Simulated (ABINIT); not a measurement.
# CoGe: band structure with PBEsol

Crystal: CoGe.

```
Ge Co
1.0
     4.57947    0.00000    0.00000
     0.00000    4.57947    0.00000
     0.00000    0.00000    4.57947
Ge Co
4 4
Direct
  0.16019 0.33981 0.66019
  0.33981 0.66019 0.16019
  0.66019 0.16019 0.33981
  0.83981 0.83981 0.83981
  0.86317 0.63683 0.36317
  0.63683 0.36317 0.86317
  0.36317 0.86317 0.63683
  0.13683 0.13683 0.13683
```

The cell is a database's computed one.

```json
{
 "Program": "ABINIT 10.8.3 (patched build)",
 "Task": "band structure",
 "Functional": "PBEsol",
 "Potentials or basis": "JTH PAW PBE v2.0",
 "Cutoff": "707 eV",
 "k mesh": "3 × 3 × 3",
 "Occupations": "fermi-dirac, width 0.05 eV",
 "Spin": "collinear spin, ferromagnetic start",
 "Starting moments": "[0.0, 0.0, 0.0, 0.0, 2.0, 2.0, 2.0, 2.0] μB",
 "Fine-grid cutoff": "1306.15 eV"
}
```

```
Pressure                                              : -0.2 GPa
Largest force                                         : 0.060 eV/Å
Band gap on the k mesh                                : none (metal or under the smearing width)
Net moment                                            : 0.00 μB per cell
Valence electrons inside the program's atomic spheres : Ge 12.50; Co 15.69
```

Forces in eV/Å, atoms in the order of the input:
```
Ge  -0.003  0.003 -0.003
Ge   0.003 -0.003 -0.003
Ge  -0.003 -0.003  0.003
Ge   0.003  0.003  0.003
Co  -0.035  0.035 -0.035
Co   0.035 -0.035 -0.035
Co  -0.035 -0.035  0.035
Co   0.035  0.035  0.035
```

Levels at the corners of the path, in eV from the Fermi level:
Spin up:
| point | band 60 | band 61 | band 62 | band 63 | band 64 | band 65 |
| --- | --- | --- | --- | --- | --- | --- |
| Γ | -0.70 | -0.07 | -0.07 | -0.07 | 1.86 | 1.86 |
| X | -0.59 | -0.42 | -0.42 | 0.94 | 0.94 | 1.01 |
| M | -0.89 | -0.02 | -0.02 | 0.35 | 0.35 | 1.50 |
| Γ | -0.70 | -0.07 | -0.07 | -0.07 | 1.86 | 1.86 |
| R | -1.02 | -0.24 | -0.24 | -0.24 | -0.24 | 4.57 |
| X | -0.59 | -0.42 | -0.42 | 0.94 | 0.94 | 1.01 |
Spin down:
| point | band 60 | band 61 | band 62 | band 63 | band 64 | band 65 |
| --- | --- | --- | --- | --- | --- | --- |
| Γ | -0.70 | -0.07 | -0.07 | -0.07 | 1.86 | 1.86 |
| X | -0.59 | -0.42 | -0.42 | 0.94 | 0.94 | 1.01 |
| M | -0.89 | -0.02 | -0.02 | 0.35 | 0.35 | 1.50 |
| Γ | -0.70 | -0.07 | -0.07 | -0.07 | 1.86 | 1.86 |
| R | -1.02 | -0.24 | -0.24 | -0.24 | -0.24 | 4.57 |
| X | -0.59 | -0.42 | -0.42 | 0.94 | 0.94 | 1.01 |

Run time: 4.1 min on 4 MPI ranks on Intel(R) Xeon(R) 6975P-C (Granite Rapids), on a shared host, peak memory 0.88 GiB a rank.

Caveat: the k mesh is coarse (spacing up to 0.46 Å⁻¹), so the values aren't converged; the starting moments collapsed, and a magnetic state may lie lower; the PAW data sets were made with another functional, which shifts forces and pressure a little.
